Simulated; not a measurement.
Polymorphs of Al2O3

Computed with DFT r2SCAN, scalar-relativistic, plane waves, PAW. Settings: cutoff 500 eV, Γ-centred meshes no coarser than 0.19 Å⁻¹ for metals and 0.3 Å⁻¹ for insulators (2π included), Gaussian smearing.

These are static lattice energies at zero pressure. Only the structures computed here compete, so a lower one can exist. No dispersion correction is applied, so the spacing between layers, chains or molecules is poorly fixed, and with it the volume and density (Al2O3 P-3m1). No run is spin-polarised.

```csv
#,started from,space group,atoms,V (Å³/atom),ΔE (meV/atom),gap on mesh (eV)
1,database cell,R-3c (No. 167),10,8.5,0,7.14
2,database cell,R3m (No. 160),5,9.0,106,5.07
3,"sites of a reported Ga3Ni2 cell, changed",P-3m1 (No. 164),5,9.7,224,5.66
```

The lowest structure: Space group R-3c (No. 167), trigonal, a = 4.759 Å, c = 12.995 Å. Al has 3 O at 1.86 Å and 3 O at 1.97 Å; O is coordinated by 2 Al at 1.86 Å and 2 Al at 1.97 Å. Its energy against the elements is -3.308 eV/atom. Energies over the elements count from the lowest elemental structures computed at the same level (O₂ as a molecule), with no empirical corrections.

```
Al O
1.0
     2.37947    1.37379    4.33176
    -2.37947    1.37379    4.33176
     0.00000   -2.74757    4.33176
Al O
4 6
Cartesian
  0.0000 0.0000 11.0710
  0.0000 0.0000 8.4219
  0.0000 0.0000 1.9243
  0.0000 0.0000 4.5733
  -0.9216 -1.3738 5.4147
  1.6505 -0.1113 5.4147
  -0.7289 1.4850 5.4147
  0.9216 1.3738 7.5806
  -1.6505 0.1113 7.5806
  0.7289 -1.4850 7.5806
```

The second: Space group R3m (No. 160), trigonal, a = 3.003 Å, c = 17.340 Å. Around Al on Wyckoff site a (1 atom of the primitive cell) lie 6 O at 1.96–1.98 Å; Al on Wyckoff site a (1 atom of the primitive cell) is coordinated by 3 O at 1.73 Å and 2 O at 1.93–1.96 Å; O on Wyckoff site a (1 atom of the primitive cell) is coordinated by 3 Al at 1.73 Å; O on Wyckoff site a (1 atom of the primitive cell) has 4 Al at 1.93–1.98 Å.

Timing: 6 of the runs behind this took 4.1 s to 4.1 min of wall time each (median 27 s), on 1 to 2 threads of various Arm Neoverse and Intel Xeon processors (where recorded). Launch command of the longest: `dft run input.yaml --threads 1 --pin off --max-ram 2560MiB --backend cpu --events-out ev --progress --plain --runs-dir out`. Some hosts were shared, and the program was a development build.
